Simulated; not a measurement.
**LiCSN: Electric field gradients**

The cell is a Materials Project structure (computed, not necessarily an observed phase), atoms as given.

Space group Pnma (No. 62); a = 12.3431, b = 3.8588, c = 5.3454 Å.

| site | Wyckoff | site symmetry | x | y | z |
| --- | --- | --- | --- | --- | --- |
| Li | 4c | .m. | 0.9012 | 0.2500 | 0.4386 |
| C | 4c | .m. | 0.6095 | 0.2500 | 0.3896 |
| S | 4c | .m. | 0.6858 | 0.2500 | 0.6377 |
| N | 4c | .m. | 0.5547 | 0.2500 | 0.2058 |

One atom of each set is listed.

All values are calculated (DFT, r2SCAN, plane waves and PAW, scalar-relativistic, 500 eV cutoff, Γ-centred 3×7×5 k-points, Fermi–Dirac smearing 0.02 eV), not measured.

V_zz is the principal component of the electric field gradient with the largest magnitude, η = (V_xx − V_yy)/V_zz and C_Q = eQV_zz/h.

⁷Li: I = 3/2, Q = -40.10 mb; S-33: I = 3/2, Q = -69.40 mb; ¹⁴N: I = 1, Q = 20.44 mb. Q values from Pyykkö, Mol. Phys. 116, 1328 (2018).

```csv
site,atoms,first shell,V_zz (10²¹ V/m²),η,C_Q (MHz)
Li,4,"3 N at 2.05–2.46 Å, 3 S at 2.73–2.86 Å; also 2 Li at 3.18 Å",-0.10,0.37,0.101
C,4,"1 N at 1.19 Å, 1 S at 1.63 Å, angle 179°; also 3 Li at 3.09–3.11 Å",-3.67,0.05,–
S,4,1 C at 1.63 Å; also 3 Li at 2.73–2.86 Å,21.7,0.04,-36.3
N,4,"1 C at 1.19 Å, 1 Li at 2.05 Å, angle 147°; also 2 Li at 2.46 Å",-3.52,0.02,-1.74
```

At Li V_zz points along its shortest bond, to N (within 6°). At C V_zz points along the line of its two bonds (within 2°). At S V_zz points along its bond to C (within 1°).

C has no stable isotope with a ground-state quadrupole moment in the table, so no C_Q is given.

The largest force is 1.3 eV/Å, so the atoms aren't at the calculated equilibrium and relaxing them would move these values. With these PAW files V_zz is typically within 2 to 3 % of all-electron values, but misses above 10 % occur on Li.

The run took 63 s of wall time (63 s of CPU time) and 1.2 GiB at its peak, on 1 thread of Intel Xeon Platinum 8259CL CPU @ 2.50GHz (Skylake/Cascade Lake) (x86_64; 44 cores open to the job, memory cap 2.5 GiB, no GPU), a shared host with a load of 0.5 a core.
